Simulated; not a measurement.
**AlBW: levels along high-symmetry lines**

```xyz
6
Lattice="1.6008 -6.9530 0.0000 1.6008 6.9530 0.0000 0.0000 0.0000 3.1020" Properties=species:S:1:pos:R:3 pbc="T T T"
Al    1.6008   -2.7731    0.7755
Al    1.6008    2.7731    2.3265
B     1.6008   -0.4937    0.7755
B     1.6008    0.4937    2.3265
W     1.6008    5.7017    2.3265
W     1.6008   -5.7017    0.7755
```

Atoms are numbered in the order listed.

The cell is COD entry 4343329, as deposited and not checked against the literature; nothing was relaxed.

Spin–orbit coupling is left out, though it moves levels of the heavy atoms by tenths of an eV or more.

These are results of DFT, PBE, all-electron LAPW, scalar-relativistic, not measurements.

Sampling and basis: a Γ-centred 9×9×9 k mesh, Fermi–Dirac smearing of 0.05 eV, basis error target 1 meV/atom, no spin polarisation.

Points in fractions of the reciprocal vectors of this cell: Γ (0, 0, 0), Y (-0.5, 0.5, 0), C0 (-0.263, 0.737, 0), Σ0 (0.263, 0.263, 0), Z (0, 0, 0.5), A0 (0.263, 0.263, 0.5), E0 (-0.263, 0.737, 0.5), T (-0.5, 0.5, 0.5). The path joins them by straight lines in the order Γ–Y–C0–Σ0–Γ–Z–A0–E0–T; legs that retrace an earlier one aren't tabulated. Energies are in eV from the Fermi level.

Question: Metal or insulator at this level of theory?

Answer: No gap opens: metallic or semimetallic.

Question: Tabulate bands 52 to 57, counted from the lowest band of the run, along the path.

Answer: 
```csv
k (1/Å),point,band 52,band 53,band 54,band 55,band 56,band 57
0.00,Γ,-0.65,0.07,0.34,1.02,1.13,2.00
0.06,,-0.63,0.07,0.34,1.02,1.11,1.93
0.13,,-0.56,0.10,0.34,1.02,1.06,1.76
0.19,,-0.46,0.14,0.33,0.98,1.03,1.53
0.26,,-0.32,0.19,0.33,0.88,1.03,1.26
0.32,,-0.15,0.25,0.33,0.78,0.99,1.04
0.39,,0.02,0.32,0.32,0.69,0.76,1.04
0.45,Y,0.11,0.32,0.35,0.65,0.65,1.04
0.58,,-0.22,-0.10,0.33,0.41,0.82,1.30
0.72,,-0.74,-0.60,-0.07,0.02,0.63,2.11
0.85,,-1.18,-1.06,-0.58,-0.37,0.72,1.68
0.98,,-1.70,-1.20,-1.13,-0.24,0.89,1.40
1.12,,-2.05,-1.58,-1.21,0.23,1.07,1.43
1.25,,-1.89,-1.88,-1.17,0.76,1.25,1.66
1.38,C0,-2.02,-1.79,-1.15,1.09,1.39,1.80
1.45,,-2.02,-1.78,-1.15,1.10,1.40,1.64
1.51,,-2.03,-1.78,-1.16,1.10,1.41,1.46
1.58,,-2.03,-1.78,-1.16,1.08,1.37,1.42
1.65,,-2.03,-1.78,-1.16,1.08,1.37,1.42
1.71,,-2.03,-1.78,-1.16,1.10,1.41,1.46
1.78,,-2.02,-1.78,-1.15,1.10,1.40,1.64
1.84,Σ0,-2.02,-1.79,-1.15,1.09,1.39,1.80
1.99,,-1.98,-1.82,-1.20,1.16,1.47,1.69
2.14,,-2.03,-1.75,-1.31,1.03,1.42,1.47
2.29,,-2.39,-1.40,-1.32,0.92,1.32,1.41
2.44,,-2.72,-1.34,-0.73,1.01,1.32,1.59
2.58,,-1.96,-1.07,-0.02,1.23,1.34,2.02
2.73,,-1.07,-0.55,0.67,1.09,1.17,1.74
2.88,Γ,-0.65,0.07,0.34,1.02,1.13,2.00
3.02,,-0.86,-0.13,0.18,0.57,0.94,2.40
3.17,,-1.51,-0.54,-0.01,0.10,0.53,2.47
3.31,,-2.31,-0.68,-0.41,0.13,0.16,2.32
3.46,,-2.90,-0.59,-0.18,-0.14,0.24,2.18
3.60,,-3.17,-0.55,-0.18,0.25,0.58,2.03
3.75,,-3.42,-0.36,0.01,0.14,0.79,2.08
3.89,Z,-3.64,-0.09,-0.09,0.38,0.38,2.55
4.04,,-3.34,-0.83,-0.83,1.22,1.22,2.56
4.19,,-2.79,-1.57,-1.57,2.05,2.05,2.61
4.33,,-2.31,-1.97,-1.97,1.70,1.70,2.79
4.48,,-2.31,-1.81,-1.81,1.16,1.16,2.83
4.63,,-2.31,-1.86,-1.86,1.24,1.24,2.82
4.78,,-2.40,-2.00,-2.00,1.85,1.85,2.72
4.92,A0,-2.46,-2.10,-2.10,2.49,2.49,2.53
4.99,,-2.45,-2.10,-2.10,2.42,2.42,2.56
5.06,,-2.42,-2.10,-2.10,2.36,2.36,2.56
5.12,,-2.40,-2.11,-2.11,2.33,2.33,2.56
5.19,,-2.40,-2.11,-2.11,2.33,2.33,2.56
5.26,,-2.42,-2.10,-2.10,2.36,2.36,2.56
5.32,,-2.45,-2.10,-2.10,2.42,2.42,2.56
5.39,E0,-2.46,-2.10,-2.10,2.49,2.49,2.53
5.52,,-2.54,-2.10,-2.10,2.27,2.27,2.79
5.65,,-2.93,-1.85,-1.85,2.25,2.25,2.78
5.79,,-3.39,-1.58,-1.58,2.09,2.09,2.71
5.92,,-3.73,-1.33,-1.33,1.58,1.58,2.77
6.05,,-3.87,-1.00,-1.00,1.02,1.02,2.64
6.18,,-3.91,-0.59,-0.59,0.52,0.52,2.34
6.32,T,-3.92,-0.26,-0.26,0.19,0.19,2.17
```

Run time: the run behind this (6 atoms in its input) needed 2.3 min of wall time on 2 threads of Intel Xeon Platinum 8259CL (Skylake/Cascade Lake). The command was `dft run input.yaml --threads 2 --pin off --max-ram 6144MiB --backend cpu --events-out ev --progress --plain --runs-dir out`. The host was shared, so the time is rough. The program was a development build.
